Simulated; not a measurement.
**AlCu: energy along a strain**

AlCu, Pm-3m, a = 2.998 Å (as given, not relaxed at this level: -4.8 GPa). The structure is a Materials Project entry; whether it is the stable form wasn't checked. The program: PBEsol, PAW, 420 eV, Γ-centred 16×16×16 mesh on 2 atoms, Gaussian smearing 0.15 eV; no spin polarisation. Cell vectors (Å): 2.998 0.000 0.000; 0.000 2.998 0.000; 0.000 0.000 2.998. The cell is strained by x per cent times the pattern (0 0 0 0 0 1) in the order xx yy zz yz xz xy (engineering shears), with fractional coordinates held. y is the free energy over the start, V0 = 13.466 Å³/atom. Symmetry makes y even in x.

| x (%) | y (meV/atom) |
| --- | --- |
| -4.00 | ? |
| -2.00 | 0.45 |
| 0.00 | 0.00 |
| 1.00 | 0.11 |
| 1.50 | 0.24 |
| 2.50 | 0.72 |
| 3.00 | 1.07 |
| 3.50 | 1.50 |

Question: Fit y = c2 x² + c4 x⁴ to the other rows, get the stiffness along the pattern, and predict the missing energy.

Answer: Least squares on the rows shown. y = 0.1072 x² + 0.001253 x⁴. The clamped-ion stiffness p·C·p = 2 × 1.072 eV × 160.2 / 13.466 Å³ = 26 GPa, which is C66 in these axes (C44 of the cubic crystal) (second derivative at the start, which stands under stress). At x = -4.00 the fit asked for gives 2.04 meV/atom. The run gave 2.03 meV/atom, so the fit is 0.01 meV/atom too high, a small miss on the scale of the series.

The energy rises at every sampled shear, so the CsCl-type cell resists this distortion, though only weakly for an intermetallic. The positive quartic term means that it stiffens as the shear grows, and the good prediction at -4.00 % suggests that higher terms matter little over this range. Holding the fractional coordinates costs nothing here: both atoms sit on inversion centres, which a homogeneous strain preserves, so no internal relaxation is possible and 26 GPa is also the relaxed-ion value for this cell.

The softness probably reflects largely non-directional metallic bonding. The Cu d shell is nearly full and adds little angular stiffness, unlike the partly filled d shells of many transition-metal aluminides. The stretched lattice probably lowers the stiffness further by weakening the overlap between neighbours. Resistance to this one shear doesn't establish mechanical stability, since the tetragonal shear, often the soft one in bcc-derived copper alloys, is independent of it.

Timing: 8 of the runs behind this (PBEsol single point; inputs of 2 atoms) needed 7.9 to 23 s of wall time each (median 22 s), on one thread of AMD EPYC 7R43 (Zen 3), where recorded. Some hosts were shared, so the times are rough. The program was a development build.
